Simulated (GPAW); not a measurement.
# BN (R3m) in GPAW: further runs, part 2 of 2

GPAW 26.7.0. Earlier steps stand in the parts before.

**4. Relaxation of cell and atoms, LDA**

Input file run.py:

```python
from ase.filters import FrechetCellFilter
from ase.io import read, write
from ase.optimize import BFGS
from gpaw import GPAW, PW

atoms = read('BN.xyz')

calc = GPAW(mode=PW(800),
            xc='LDA',
            kpts={'size': (9, 9, 9), 'gamma': True},
            occupations={'name': 'fermi-dirac', 'width': 0.05},
            nbands=11,
            convergence={'density': 1e-06, 'energy': 1e-06, 'eigenstates': 1e-10},
            maxiter=150,
            txt='gpaw.txt')
atoms.calc = calc
opt = BFGS(FrechetCellFilter(atoms), trajectory='relax.traj', logfile='-')
done = opt.run(fmax=0.02, steps=100)
calc.write('gs.gpw')
write('result.traj', atoms)
print('Converged:', done)
print('Cell:', atoms.cell.cellpar().round(4))
print('Volume:', round(atoms.get_volume(), 4))
print(atoms.get_scaled_positions().round(5))
```

Input file BN.xyz:

```xyz
2
Lattice="1.2511217832 0.7223354983 3.3729344033 -1.2511217832 0.7223354983 3.3729344033 0.0000000000 -1.4446709966 3.3729344033" Properties=species:S:1:pos:R:3 pbc="T T T"
N      0.0000000000      0.0000000000      6.7516520399
B      0.0000000000      0.0000000000      0.0033270625
```

Potentials or basis: the program's PAW data sets (release 1.2.1) made for this functional, pw.

The run is started by

```console
OMP_NUM_THREADS=1 python run.py
```

gpaw.txt:

```text
__  _  _
 | _ |_)|_||  |
 |__||  | ||/\| - 26.7.0

Input parameters:
  mode=PW(ecut=800.0),
  convergence={'density': 1e-06, 'energy': 1e-06, 'eigenstates': 1e-10},
  kpts=MonkhorstPack(size=(9, 9, 9), gamma=True),
  maxiter=150,
  nbands=11,
  occupations=Occupations(name='fermi-dirac', width=0.05),
  xc=XC(name='LDA')

Diagonalizing LCAO Hamiltonian
Converting LCAO to pw mode

       N

       B

Atoms  # Å, Bohr magnetons
|   | symbol |        x |        y |        z |    initial magnetic moments |
|---|--------|----------|----------|----------|-----------------------------|
| 0 |      N | 0.000000 | 0.000000 | 6.751652 | ( 0.0000,  0.0000,  0.0000) |
| 1 |      B | 0.000000 | 0.000000 | 0.003327 | ( 0.0000,  0.0000,  0.0000) |

Unit cell  # Å
| periodic |         x |         y |        z |  lengths |    angles |
|----------|-----------|-----------|----------|----------|-----------|
|      yes |  1.251122 |  0.722335 | 3.372934 | 3.669300 | 39.871987 |
|      yes | -1.251122 |  0.722335 | 3.372934 | 3.669300 | 39.871987 |
|      yes |  0.000000 | -1.444671 | 3.372934 | 3.669300 | 39.871987 |
[... 189 lines left out ...]
Gap: 4.205 eV
Transition (v -> c):
  (s=0, k=22, n=3, [0.33, 0.00, -0.33]) -> (s=0, k=50, n=4, [0.44, 0.00, -0.44])
Direct/indirect transitions are different
Direct gap: 4.565 eV
Transition at: (s=0, k=22, n=3, [0.33, 0.00, -0.33])

Stress tensor  # eV/Ang^3
|         x |        y |         z |
|-----------|----------|-----------|
|  0.040721 | 0.000000 | -0.000000 |
|  0.000000 | 0.040721 |  0.000000 |
| -0.000000 | 0.000000 |  0.012070 |

Forces  # eV/Ang
|       x |        y |        z |
|---------|----------|----------|
| 0.00000 |  0.00000 | -0.00256 |  # N    0
| 0.00000 | -0.00000 |  0.00257 |  # B    1
[... 5 lines left out ...]
       B

Atoms  # Å, Bohr magnetons
|   | symbol |        x |         y |        z |    initial magnetic moments |
|---|--------|----------|-----------|----------|-----------------------------|
| 0 |      N | 0.000000 |  0.000000 | 6.746295 | ( 0.0000,  0.0000,  0.0000) |
| 1 |      B | 0.000000 | -0.000000 | 0.003361 | ( 0.0000,  0.0000,  0.0000) |

Unit cell  # Å
| periodic |         x |         y |        z |  lengths |    angles |
|----------|-----------|-----------|----------|----------|-----------|
|      yes |  1.247798 |  0.720417 | 3.370276 | 3.665346 | 39.806301 |
|      yes | -1.247798 |  0.720417 | 3.370276 | 3.665346 | 39.806301 |
|      yes |  0.000000 | -1.440834 | 3.370276 | 3.665346 | 39.806301 |
[... 187 lines left out ...]
Gap: 4.219 eV
Transition (v -> c):
  (s=0, k=22, n=3, [0.33, 0.00, -0.33]) -> (s=0, k=50, n=4, [0.44, 0.00, -0.44])
Direct/indirect transitions are different
Direct gap: 4.584 eV
Transition at: (s=0, k=22, n=3, [0.33, 0.00, -0.33])

Stress tensor  # eV/Ang^3
|         x |         y |        z |
|-----------|-----------|----------|
|  0.023090 | -0.000000 | 0.000000 |
| -0.000000 |  0.023090 | 0.000000 |
|  0.000000 |  0.000000 | 0.012047 |

Forces  # eV/Ang
|       x |       y |        z |
|---------|---------|----------|
| 0.00000 | 0.00000 | -0.00168 |  # N    0
| 0.00000 | 0.00000 |  0.00169 |  # B    1

Interpolating wave functions to new cell

       N
[... 663 lines left out ...]
Stress tensor  # eV/Ang^3
|         x |         y |         z |
|-----------|-----------|-----------|
| -0.025900 | -0.000000 | -0.000000 |
| -0.000000 | -0.025900 |  0.000000 |
| -0.000000 |  0.000000 |  0.004954 |

Forces  # eV/Ang
|        x |       y |        z |
|----------|---------|----------|
|  0.00000 | 0.00000 |  0.02340 |  # N    0
| -0.00000 | 0.00000 | -0.02340 |  # B    1

Interpolating wave functions to new cell

       N
[... 444 lines left out ...]
Forces  # eV/Ang
|       x |        y |        z |
|---------|----------|----------|
| 0.00000 |  0.00000 |  0.01818 |  # N    0
| 0.00000 | -0.00000 | -0.01818 |  # B    1

# Writing to gs.gpw (mode='')
```

Run time: 3.6 min. Hardware: 1 thread of Intel Xeon Platinum 8259CL at 2.50GHz (Skylake/Cascade Lake), shared host; peak memory 0.24 GiB.

What came out:

```
Free energy                            : -19.3648 eV
Relaxed volume                         : 8.38 Å³/atom
Relaxed cell                           : a = 3.442 Å, b = 3.442 Å, c = 3.442 Å, α = 42.36°, β = 42.36°, γ = 42.36°
Space group after relaxing (to 0.05 Å) : R3m (No. 160)
Energy gained by relaxing              : 2.0 meV/atom
Ionic steps                            : 7
Pressure after relaxing                : 0.1 GPa
Largest force after relaxing           : 0.018 eV/Å
Band gap on the k mesh                 : 4.12 eV, indirect (least direct gap 4.63 eV)
```

Forces on the atoms (eV/Å):
```
N    0.000  0.000  0.018
B    0.000  0.000 -0.018
```

The path:
| step | energy change (eV) | largest force (eV/Å) | pressure (GPa) | volume (Å³) |
| --- | --- | --- | --- | --- |
| 1 | 0.0000 | 0.0026 | -4.99 | 18.29 |
| 2 | -0.0026 | 0.0017 | -3.11 | 18.18 |
| 3 | -0.0033 | 0.0000 | -0.41 | 18.01 |
| 4 | -0.0033 | 0.0004 | -0.31 | 17.99 |
| 5 | -0.0034 | 0.0234 | 2.50 | 17.03 |
| 6 | -0.0033 | 0.0279 | 1.91 | 16.76 |
| 7 | -0.0041 | 0.0182 | 0.10 | 16.76 |

Final structure:
```
CELL_PARAMETERS angstrom
1.24350 0.71794 3.12806
-1.24350 0.71794 3.12806
0.00000 -1.43587 3.12806
ATOMIC_POSITIONS crystal
N 0.66732 0.66732 0.66732
B 0.00025 0.00025 0.00025
```

Levels at points of the mesh, in eV from the valence-band top:
```tsv
k point	band 1	band 2	band 3	band 4	band 5	band 6	band 7
(0.00, 0.00, 0.00)	-17.73	-3.79	-1.22	-1.22	5.46	11.80	11.80
```

Caveat: the real-space grid changes only in steps as the cell moves; an odd mesh through Γ misses points on the zone boundary, where band edges often lie; the program warned that so skewed a cell can give wrong results.

**5. Single point, PBE**

Input file run.py:

```python
from ase.dft.bandgap import bandgap
from ase.io import write
from ase.spacegroup import crystal
from ase.units import GPa
from gpaw import GPAW, PW

# N 3a
# B 3a
atoms = crystal(['N', 'B'],
                basis=[[0.6666666667, 0.3333333333, 0.0005715333],
                       [0.0, 0.0, 0.0003288]],
                spacegroup=160, setting=1,  # R3m
                cellpar=[2.50224357, 2.50224357, 10.11880321, 90.0, 90.0, 120.0],
                primitive_cell=True)

calc = GPAW(mode=PW(800),
            xc='PBE',
            kpts={'size': (9, 9, 9), 'gamma': True},
            occupations={'name': 'fermi-dirac', 'width': 0.05},
            nbands=11,
            convergence={'density': 1e-05, 'energy': 1e-05},
            maxiter=50,
            txt='gpaw.txt')
atoms.calc = calc
energy = atoms.get_potential_energy()
forces = atoms.get_forces()
stress = atoms.get_stress()
calc.write('gs.gpw')
write('result.traj', atoms)
print(f'Energy: {energy:.6f} eV')
print('Forces (eV/A):')
print(forces.round(4))
print('Stress (GPa):', (stress / GPa).round(3))
print('Fermi level:', round(calc.get_fermi_level(), 4), 'eV')
print(f'Gap: {bandgap(calc)[0]:.4f} eV, direct: {bandgap(calc, direct=True)[0]:.4f} eV')
```

Potentials or basis: GPAW PAW data sets (gpaw-data 1.2.1), pw.

The run is started by

```console
OMP_NUM_THREADS=1 python run.py
```

It took 28 s on 1 thread of Intel Xeon Platinum 8259CL at 2.50GHz (Skylake/Cascade Lake), shared host; peak memory 0.17 GiB.

It converged, with:

| Property | Result |
| --- | --- |
| Free energy | -17.6300 eV |
| Pressure | 2.8 GPa |
| Largest force | 0.004 eV/Å |
| Band gap on the k mesh | 4.38 eV, indirect (least direct gap 4.70 eV) |

Forces on the atoms (eV/Å):
```
N    0.000  0.000 -0.004
B    0.000  0.000  0.003
```

Stress tensor (GPa, compression positive):
```
3.51 0.00 0.00
0.00 3.51 0.00
0.00 0.00 1.45
```

Levels at points of the mesh, in eV from the valence-band top:
```csv
k point,band 2,band 3,band 4,band 5,band 6,band 7
"(0.00, 0.00, 0.00)",-4.18,-1.29,-1.29,5.18,11.70,11.70
```

Caveat: an odd mesh through Γ misses points on the zone boundary, where band edges often lie; the program warned that so skewed a cell can give wrong results. PBE gaps usually lie below the measured ones, often by a third to a half.
